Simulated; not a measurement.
# ScS (Fm-3m): equation of state

How stiff is ScS in PBE, and what volume does it want? The cell is scaled to several volumes.

Program: an electronic-structure code. These are calculated values, not measurements. Logs are shortened: lines on timing, memory, paths and dates and some standing lists are left out, and cuts for length are marked.

## Step 1: Starting point

It takes space group Fm-3m (No. 225, cubic). The conventional cell has a = 5.166 Å, b = 5.166 Å, c = 5.166 Å, α = 90.00°, β = 90.00°, γ = 90.00°. Sc (site symmetry m-3m) has 6 S at 2.58 Å as nearest neighbours. S (site symmetry m-3m) has 6 Sc at 2.58 Å as nearest neighbours.

## Step 2: Equation of state, PBE

Potentials or basis: all-electron LAPW, scalar-relativistic.

This step only gathers the single runs of the series.

What came out:

| Quantity | Value |
| --- | --- |
| Equilibrium volume | 17.75 Å³/atom |
| Bulk modulus | 100 GPa |
| Pressure derivative of the bulk modulus | 4.2 |

Energy against volume, from the lowest point:
| volume (Å³/atom) | energy (meV/atom) |
| --- | --- |
| 16.199 | 48.84 |
| 16.544 | 28.25 |
| 16.889 | 13.63 |
| 17.233 | 4.39 |
| 17.578 | 0.00 |
| 17.923 | 0.00 |
| 18.267 | 3.95 |

A run of the PBE equation of state behind this (2 atoms in its input) needed 35 s of wall time on one thread of Intel Xeon 6975P-C (Granite Rapids). The host was shared with other jobs. The program was a development build.
